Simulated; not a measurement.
The cell is a 4-atom cell of AlGaN2 (P3m1) from a materials database; cell and atoms were relaxed with r2SCAN. The symmetry is P3m1 (No. 156, trigonal); conventional cell a = 3.143 Å, c = 5.093 Å, 10.90 Å³ an atom. Around Al lie 4 N at 1.89–1.90 Å; around Ga lie 4 N at 1.93–1.96 Å; around N lie 3 Al at 1.90 Å and 1 Ga at 1.96 Å; around N lie 1 Al at 1.89 Å and 3 Ga at 1.93 Å.

```xyz
4
Lattice="3.1434 0.0000 0.0000 -1.5717 2.7223 0.0000 0.0000 0.0000 5.0930" Properties=species:S:1:pos:R:3 pbc="T T T"
Al    0.0000    0.0000    5.0896
Ga    1.5717    0.9074    2.5329
N     1.5717    0.9074    0.5713
N     0.0000    0.0000    3.1962
```

4 runs of the program on this cell differ in the functional (and in the settings that go with it). Levels are in eV from each run's valence top; v1 is the last filled band, c1 the first empty one.

Run A, mean stress -3.5 GPa (compression positive):
```
point     v2     v1    c1     c2
    Γ   0.00   0.00  5.26   8.19
    M  -2.26  -0.98  7.71   8.31
    K  -2.97  -2.92  7.30  11.08
    A  -0.22  -0.22  7.52   8.25
    L  -1.81  -1.57  6.98   7.47
    H  -1.49  -1.18  9.30   9.53
```

Run B, mean stress +0.8 GPa (compression positive):
```
point     v2     v1    c1     c2
    Γ   0.00   0.00  4.48   7.27
    M  -2.22  -0.95  6.85   7.50
    K  -2.88  -2.83  6.53  10.13
    A  -0.22  -0.22  6.67   7.36
    L  -1.75  -1.52  6.15   6.67
    H  -1.43  -1.15  8.38   8.66
```

Run C, mean stress 0.0 GPa (compression positive):
```
point     v2     v1    c1    c2
    Γ   0.00   0.00  3.39  6.25
    M  -2.12  -0.90  5.87  6.42
    K  -2.72  -2.69  5.54  9.03
    A  -0.21  -0.21  5.49  6.32
    L  -1.68  -1.47  5.13  5.65
    H  -1.36  -1.13  7.25  7.60
```

Run D, mean stress -0.5 GPa (compression positive):
```
point     v2     v1    c1     c2
    Γ   0.00   0.00  4.92   7.74
    M  -2.25  -0.96  7.30   7.95
    K  -2.94  -2.88  6.95  10.62
    A  -0.23  -0.23  7.15   7.83
    L  -1.78  -1.55  6.59   7.11
    H  -1.46  -1.16  8.87   9.12
```

Q: Match the runs to r2SCAN, DDH-PBE0, PBE0, r2SCAN0.

A: A is r2SCAN0, B is DDH-PBE0, C is r2SCAN, D is PBE0. In order of the gap: r2SCAN 3.39, DDH-PBE0 4.48, PBE0 4.92, r2SCAN0 5.26 eV. The stress vanishes for r2SCAN, which relaxed the cell.

Spin-unpolarised throughout; all numbers are computed.

The program warns that its thresholds are loose for a hybrid's stress.

The meshes of the hybrids are coarse, so their gaps aren't converged to the digits shown.

Run times: 8 timed runs behind this (inputs of 4 atoms) took 5.5 to 83 s of wall time each (median 36 s), on 2 threads of Arm Neoverse V2. Among them: PBE band structure, 5.5 s; r2SCAN single point, 9.3 s; PBE relaxation, 15 s; r2SCAN relaxation, 23 s; PBE0 single point, 49 s; r2SCAN0 single point, 69 s. Launch command: `dft run input.yaml --threads 2 --pin off --max-ram 2211MiB --backend cpu --events-out ev --progress --plain --runs-dir out`. Each time covers all that its run computed. The hosts were shared, so the times are rough. The program was a development build.
